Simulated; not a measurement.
## Optical constants of Mo$_{2}$N

Method: DFT PBE, scalar-relativistic, plane waves, PAW. Settings: 420 eV plane-wave cutoff, Γ-centred 12×12×12 mesh, Fermi-Dirac smearing of 0.15 eV. No spin polarisation.

Relaxed structure:
```
Mo N
1.0
    -2.12726    2.12726    4.01755
     2.12726   -2.12726    4.01755
     2.12726    2.12726   -4.01755
Mo N
4 2
Direct
  0.26086 0.26086 0.00000
  0.01086 0.51086 0.50000
  0.48914 0.98914 0.50000
  0.73914 0.73914 0.00000
  0.00000 0.00000 0.00000
  0.75000 0.25000 0.50000
```

In a metal these results depend on the k mesh and the smearing.

Independent-particle response (no local fields, no excitons) on a 20×20×20 mesh, broadened by 0.1 eV; the Drude term is undamped and its weight carries the smearing above, which sets much of it in a semimetal. The run couldn't bound its error over part or most of this range, so small peaks and near ties are unsure. Light polarised along z. ε₁ lacks the small share of bands above those solved.

Question: Tabulate n, κ, the reflectivity and the absorption coefficient against photon energy.

Answer:
```csv
E (eV),n,κ,R,α (10⁵ cm⁻¹)
0.1,2.50,47.19,1.00,4.78
0.4,4.17,12.62,0.91,5.11
0.7,3.45,7.42,0.82,5.26
1.0,3.85,4.47,0.65,4.53
1.3,4.53,3.92,0.61,5.17
1.6,4.66,4.03,0.61,6.53
1.9,4.45,3.73,0.59,7.19
2.2,4.39,3.96,0.61,8.82
2.5,3.97,3.90,0.60,9.88
2.8,4.00,3.93,0.60,11.16
3.1,3.07,4.37,0.66,13.72
3.4,2.69,3.98,0.64,13.73
3.7,2.21,3.67,0.63,13.75
4.0,2.25,2.94,0.53,11.92
4.3,2.90,3.11,0.53,13.57
4.6,2.45,3.69,0.62,17.18
4.9,1.64,3.68,0.68,18.26
5.2,1.30,3.09,0.65,16.29
5.5,1.40,2.62,0.56,14.61
5.8,1.47,2.67,0.56,15.71
6.1,1.35,2.69,0.58,16.60
6.4,1.09,2.47,0.58,16.04
6.7,1.17,2.12,0.49,14.42
7.0,1.21,1.97,0.45,14.00
7.3,1.28,1.90,0.42,14.05
7.6,1.39,1.75,0.37,13.51
7.9,1.64,1.69,0.33,13.52
8.2,1.74,2.09,0.41,17.35
8.5,1.61,2.32,0.47,19.97
8.8,1.17,2.31,0.53,20.62
9.1,1.04,2.10,0.52,19.40
9.4,0.97,2.10,0.53,20.03
9.7,0.74,1.87,0.55,18.39
10.0,0.80,1.66,0.46,16.78
10.3,0.88,1.51,0.39,15.79
10.6,1.03,1.45,0.34,15.55
10.9,1.14,1.58,0.35,17.42
11.2,1.12,1.66,0.38,18.81
11.5,0.93,1.71,0.44,19.99
11.8,0.83,1.67,0.46,19.93
```

Question: Where is the highest local maximum of ε₂ between 0.3 and 12 eV?

Answer: At 1.6 eV, where ε₂ = 37.5.

Cost: 1 run of about 19 core-minutes, on Arm Neoverse V1 (shared hosts).